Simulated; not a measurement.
ZnS with oxygen replacing S — gradients around a point defect

Defect: oxygen replacing S, neutral cell, 32 atoms; a supercell of ZnS (space group P6_3mc) built from a structure deposited in the COD, with the ions relaxed around the defect (PBE).

Space group P3m1 (No. 156); a = 7.6454, c = 12.5200 Å, γ = 120.00°.

| site | Wyckoff | site symmetry | x | y | z |
| --- | --- | --- | --- | --- | --- |
| Zn1 | 3d | .m. | 0.8336 | 0.6673 | 0.0031 |
| Zn3 | 1b | 3m. | 0.3333 | 0.6667 | 0.9993 |
| Zn5 | 3d | .m. | 0.8488 | 0.6976 | 0.4921 |
| Zn7 | 1b | 3m. | 0.3333 | 0.6667 | 0.4994 |
| Zn9 | 1a | 3m. | 0.0000 | 0.0000 | 0.2720 |
| Zn10 | 3d | .m. | 0.0010 | 0.5005 | 0.2510 |
| Zn13 | 3d | .m. | 0.1662 | 0.8338 | 0.7499 |
| Zn16 | 1c | 3m. | 0.6667 | 0.3333 | 0.7428 |
| S17 | 3d | .m. | 0.8362 | 0.6724 | 0.1926 |
| S19 | 1b | 3m. | 0.3333 | 0.6667 | 0.1862 |
| S21 | 3d | .m. | 0.8359 | 0.6717 | 0.6816 |
| S23 | 1b | 3m. | 0.3333 | 0.6667 | 0.6876 |
| O | 1a | 3m. | 0.0000 | 0.0000 | 0.4378 |
| S26 | 3d | .m. | 0.9992 | 0.4996 | 0.4382 |
| S29 | 3d | .m. | 0.1661 | 0.8339 | 0.9379 |
| S32 | 1c | 3m. | 0.6667 | 0.3333 | 0.9359 |

One atom of each set is listed.

Method: Kohn–Sham DFT, PBE, plane waves and PAW, scalar-relativistic, 420 eV cutoff, Γ-centred 3×3×2 k-points, Fermi–Dirac smearing 0.01 eV.

C_Q = eQV_zz/h, which is 24.18 MHz for Q = 1 b and V_zz = 10²¹ V/m²; η = (V_xx − V_yy)/V_zz.

Moments used: Q(17O) = -25.58 mb; Q(67Zn) = 122.0 mb; Q(33S) = -69.40 mb.

The last gradient column comes from a run on the pure host: its own cell of 8 atoms at the same lattice, PBE, 10×10×3 k-points, ions relaxed with PBE. Small differences can come from the two k-meshes.

(1) What gradients do the nuclei at and around the defect feel?

Answers

(1) The run is not spin-polarised.

```
site  atoms alike  distance (Å)  to the next image (Å)  V_zz (10²¹ V/m²)     η  C_Q (MHz)  V_zz (η) in the pure host
   O            1          0.00                   7.65             -0.53  0.00      0.325              S 0.18 (0.00)
 Zn9            1          2.08                   7.92             -1.48  0.00      -4.35              -0.007 (0.00)
 Zn5            3          2.11                   6.03             -0.87  0.93      -2.57                0.15 (0.00)
 S21            3          3.75                   6.61              1.69  0.19      -2.84                0.11 (0.00)
 S17            3          3.76                   6.62              2.02  0.56      -3.40                0.11 (0.00)
 S26            3          3.82                   3.82              3.11  0.59      -5.21                0.18 (0.00)
 Zn3            1          7.04                   7.04             0.073  0.00      0.217                0.15 (0.00)
 S32            1          7.64                   7.64              1.40  0.00      -2.35                0.18 (0.00)
```

The nearest sites are listed, then the nearest (where missing) and the farthest of each element: 8 of 16 sites, with |V_zz| up to 0.98 on the others.

Against the pure host, among the host's own atoms, the gradient tensor moves most on S26 at 3.82 Å, by 3.20 along its most changed direction (V_zz from 0.18 to 3.11, now along another axis); on S32, the farthest listed (7.64 Å), it moves by 1.22. On Zn5 and S26 the largest value lies along another axis than in the host, so the two V_zz can't be compared directly.

The impurity has 4 Zn at 2.08–2.11 Å.

The defect repeats with the cell of 32 atoms, so it feels its images. S26, Zn3 and S32 lie about as near to a second image as to the first, so V_zz and η there (zeros too) aren't those beside a lone defect. The relaxation keeps the site symmetry 3m of the start, so the impurity can move only along its axis; a start off the site could end lower. Where η is near 1 the sign of V_zz means little.

The relaxation (5 steps) took 2.6 min of wall time (2.6 min of CPU time) and 1.4 GiB at its peak, on 1 thread of Intel Xeon 6975P-C (Granite Rapids) (x86_64; 16 cores open to the job, memory cap 3.0 GiB, no GPU), a shared host with a load of 0.8 a core.
